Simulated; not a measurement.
Crystal: TiRh3.

```
Rh Ti
1.0
     3.82200    0.00000    0.00000
     0.00000    3.82200    0.00000
     0.00000    0.00000    3.82200
Rh Ti
3 1
Direct
  0.50000 0.50000 0.00000
  0.50000 0.00000 0.50000
  0.00000 0.50000 0.50000
  0.00000 0.00000 0.00000
```

```yaml
Program: an electronic-structure code
Task: relaxation of cell and atoms
Functional: PBE
Potentials_or_basis: built-in PAW
Cutoff: "420 eV (not typed: the program's choice for these potentials)"
k_mesh: 7 × 7 × 7
Occupations: fermi-dirac, width 0.05 eV
Spin: no spin polarisation
```

At the start: volume 13.96 Å³/atom.

Task: How do energy, volume and symmetry change on relaxing?

Result: It ends after 5 steps and the volume is 14.25 Å³/atom (+2.1 %); space group Pm-3m (No. 221, to 0.05 Å).

Step by step:
```
step  energy change (eV)  largest force (eV/Å)  volume (Å³)
   1              0.0000                0.0000        55.83
   2             -0.0063                0.0000        57.97
   3             -0.0178                0.0000        57.06
   4             -0.0178                0.0000        57.02
   5             -0.0184                0.0000        57.02
```

Final structure:
```
Rh Ti
1.0
     3.84890    0.00000    0.00000
     0.00000    3.84890    0.00000
     0.00000    0.00000    3.84890
Rh Ti
3 1
Direct
  0.50000 0.50000 0.00000
  0.50000 0.00000 0.50000
  0.00000 0.50000 0.50000
  0.00000 0.00000 0.00000
```

Caveat: the plane-wave basis is chosen anew once the cell has moved, so the energies of steps on either side of that aren't comparable.

Cost: the PBE cell relaxation behind this (4 atoms in its input) took 7.2 s of wall time on 2 threads of Arm Neoverse V1, with a peak memory of 0.36 GiB. The command was `dft run input.yaml --threads 2 --pin off --max-ram 5632MiB --backend cpu --events-out ev --progress --plain --runs-dir out`. The host was shared with other jobs. The program was a development build.
